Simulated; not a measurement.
## MgTl: energy against volume and a worked fit

It takes space group Pm-3m (No. 221, cubic). Conventional cell: a = 3.628 Å, b = 3.628 Å, c = 3.628 Å, α = 90.00°, β = 90.00°, γ = 90.00°. Tl (site symmetry m-3m) has 8 Mg at 3.14 Å as nearest neighbours. Mg (site symmetry m-3m) is surrounded by 8 Tl at 3.14 Å.

The cell was scaled at fixed shape and fractions and run with an electronic-structure code, all-electron LAPW, scalar-relativistic; PBEsol, k mesh 7 × 7 × 7 on the cell of 2 atoms, fermi-dirac occupations of 0.05 eV, no spin polarisation, no spin-orbit coupling. Energies are those that the program minimises, any entropy of the smearing included. For a metal such a mesh isn't converged to the digits shown.

| V (Å³/atom) | energy over the lowest row (meV/atom) |
| --- | --- |
| 22.4440 | 5.364 |
| 22.9215 | 1.174 |
| 23.3990 | 0.000 |
| 23.8766 | 1.484 |
| 24.3541 | 5.334 |
| 24.8316 | ? |
| 25.3092 | 18.948 |

Q: Fit the third-order Birch-Murnaghan form, give V0, B0 and B′, and predict the energy left open.

A: With y = (V0/V)^(2/3), E = E0 + (9 V0 B0/16) [(y - 1)³ B′ + (y - 1)² (6 - 4y)]. Least squares through the rows shown give V0 = 23.3603 Å³/atom, E0 = -0.009 meV, B0 = 44.10 GPa (1 eV/Å³ = 160.218 GPa) and B′ = 5.21, with a largest miss of 0.008 meV. At V = 24.8316 the form with these constants gives 11.230 meV; the run gave 11.250 meV an atom.

Cost: the PBEsol equation of state behind this (2 atoms in its input) needed 34 s of wall time on one thread of AMD EPYC 7R13 (Zen 3). The host was shared, so the time is rough. The program was a development build.
